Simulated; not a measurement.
**WO3 under strain: Electric field gradients**

The cell is a refined structure from the COD, relaxed with PBE at fixed cell and then changed (z stretched by 3 %, ions relaxed).

```cif
data_structure
_symmetry_space_group_name_H-M 'P 1'
_symmetry_Int_Tables_number 1
_cell_length_a 7.2980
_cell_length_b 7.2980
_cell_length_c 4.0160
_cell_angle_alpha 90.000
_cell_angle_beta 90.000
_cell_angle_gamma 120.000
_cell_volume 185.24
loop_
_atom_site_label
_atom_site_type_symbol
_atom_site_fract_x
_atom_site_fract_y
_atom_site_fract_z
_atom_site_occupancy
W1 W 0.50000 0.00000 0.00000 1
W2 W 0.50000 0.50000 0.00000 1
W3 W 0.00000 0.50000 0.00000 1
O4 O 0.50000 0.00000 0.50000 1
O5 O 0.50000 0.50000 0.50000 1
O6 O 0.00000 0.50000 0.50000 1
O7 O 0.21182 0.42365 0.00000 1
O8 O 0.78818 0.21182 0.00000 1
O9 O 0.57635 0.78818 0.00000 1
O10 O 0.78818 0.57635 0.00000 1
O11 O 0.21182 0.78818 0.00000 1
O12 O 0.42365 0.21182 0.00000 1
```

Atom numbers follow the list; atoms alike are taken as one site, whose name carries the number of the first.

Method: Kohn–Sham DFT, PBE, plane waves and PAW, scalar-relativistic, 420 eV cutoff, Γ-centred 5×5×8 k-points, Fermi–Dirac smearing 0.02 eV.

Conventions: |V_zz| ≥ |V_yy| ≥ |V_xx|, η = (V_xx − V_yy)/V_zz, C_Q = eQV_zz/h.

17O: I = 5/2, Q = -25.58 mb. Q values from Pyykkö, Mol. Phys. 116, 1328 (2018).

```json
{"site": "W", "atoms (order as listed)": "1, 2, 3", "first shell": "6 O at 1.89–2.01 Å", "V_zz (10²¹ V/m²)": "33.7", "η": "0.31", "C_Q (MHz)": "–"}
{"site": "O4", "atoms (order as listed)": "4, 5, 6", "first shell": "2 W at 2.01 Å, angle 180°", "V_zz (10²¹ V/m²)": "5.86", "η": "0.00", "C_Q (MHz)": "-3.63"}
{"site": "O7", "atoms (order as listed)": "7, 8, 9, 10, 11, 12", "first shell": "2 W at 1.89 Å, angle 150°", "V_zz (10²¹ V/m²)": "1.83", "η": "0.24", "C_Q (MHz)": "-1.13"}
```

At O4 V_zz points along the line of its two bonds (within 1°). At O7 V_zz runs parallel to the line that joins its two neighbours (within 1°).

W has no stable isotope with a ground-state quadrupole moment in the table, so no C_Q is given.

Without spin–orbit coupling the gradients at and beside W can be off by some per cent, at some sites by more.

The run behind this (12 atoms in its input) took 8.9 s (wall time) on 4 threads of Arm Neoverse V2, with a peak memory of 0.7 GiB. Command: `dft run input.yaml --threads 4 --pin off --max-ram 8192MiB --backend cpu --events-out ev --progress --plain --runs-dir out`. The host was shared, and the program was a development build.
